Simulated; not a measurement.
## YTe: strain energy, fitted

YTe, Fm-3m, a = 6.168 Å. The structure is a COD entry; whether it is the stable form wasn't checked. The program: PBE, PAW, 420 eV, Γ-centred 10×10×8 mesh on 4 atoms, Gaussian smearing 0.10 eV; no spin polarisation. Series: shear of c along a, cell held, atoms fixed by symmetry; x is the strain in per cent (engineering shear). The axes a, b, c are those of the computed cell (4.361, 4.361, 6.168 Å), along [1 1 0], [-1 1 0], [0 0 1] of the cell named above. y is the free energy over the unstrained cell, V0 = 29.332 Å³/atom. Symmetry makes y even in x.

| x (%) | y (meV/atom) |
| --- | --- |
| 0.0 | 0.00 |
| 1.5 | 0.18 |
| 3.0 | 0.69 |
| 4.5 | 1.51 |
| 6.0 | 2.66 |
| 9.0 | ? |

Q: Fit y = c2 x² + c4 x⁴ to the other rows, turn c2 into a modulus, and predict the missing energy.

A: Least squares on the rows shown. y = 0.07643 x² − 7.206×10⁻⁵ x⁴. In eV per unit strain² c2 is 0.7643; this is the shear stiffness (E = ½ C V0 γ²): 2 × 0.7643 × 160.2 / (29.332) = 8.3 GPa. With a term in x⁶ added, the coefficient of x² becomes 0.07968, 4 % more, which shows how far this figure hangs on the form. At x = 9.0 the fit asked for gives 5.72 meV/atom. The run gave 6.18 meV/atom, so the fit is 0.46 meV/atom too low, 7.4 % of the span of the series, against an rms of 0.007 meV/atom on the fitted rows. The row lies outside the fitted range. With a term in x⁶ added, a fit to the same known rows predicts 7.13 meV/atom, which misses by about as much or more on the other side: the known rows don't fix the higher terms.

Timing: 6 of the runs behind this (PBE single point; inputs of 4 atoms) needed 31 to 58 s of wall time each (median 54 s), on one thread (processor not recorded). Launch command: `dft run input.yaml --threads 1 --pin off --max-ram 1331MiB --backend cpu --events-out ev --progress --plain --runs-dir out`. The program was a development build.
